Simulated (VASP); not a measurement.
Set up this calculation in VASP 6.6.1, as the native input.

```
Task                   : single point
Functional             : PBE
Potentials or basis    : VASP PAW PBE potentials, release 64 (Mo_sv, W_sv)
Cutoff                 : 520 eV
k mesh                 : 22 × 22 × 12
Occupations            : gaussian, width 0.1 eV
Spin                   : no spin polarisation
Dipole correction      : no
Further INCAR settings : ALGO = Fast; EDIFF = 1e-06; NBANDS = 21
```

The structure of MoW lies in POSCAR:

```
MoW
1.0
    1.5854981411     -2.2463498699      0.0000000000
    1.5854981411      2.2463498699      0.0000000000
    0.0000000000      0.0000000000      4.4830394842
Mo W
1 1
Direct
    0.0000000000      0.0000000000      0.0000000000
    0.5000000000      0.5000000000      0.5000000000
```

The cell comes from a database or a generator and needn't be the stable form of this composition.

These files were run (other wordings do the same):

INCAR

```
SYSTEM = MoW
PREC = Accurate
ENCUT = 520
EDIFF = 1E-6
ISMEAR = 0
SIGMA = 0.1
LREAL = .FALSE.
LASPH = .TRUE.
NELM = 100
ALGO = Fast
ISIF = 2
LWAVE = .FALSE.
LCHARG = .TRUE.
GGA = PE
LELF = .TRUE.
LVHAR = .TRUE.
NBANDS = 21
```

KPOINTS

```
Automatic mesh
0
G
  22 22 12
  0 0 0
```

Potentials or basis: VASP PAW PBE potentials, release 64 (Mo_sv, W_sv).

The run is started by

```bash
$ cat potpaw_PBE.64/Mo_sv/POTCAR potpaw_PBE.64/W_sv/POTCAR > POTCAR
$ mpirun -np 1 vasp_std > vasp.out
```

Results of the run:

```yaml
Pressure: 0.5 GPa
Band_gap_on_the_k_mesh: none (metal or under the smearing width)
```

Run time: 4.7 min on 1 thread of Intel(R) Xeon(R) Platinum 8488C (Sapphire Rapids) (shared host), peak memory 0.65 GiB.
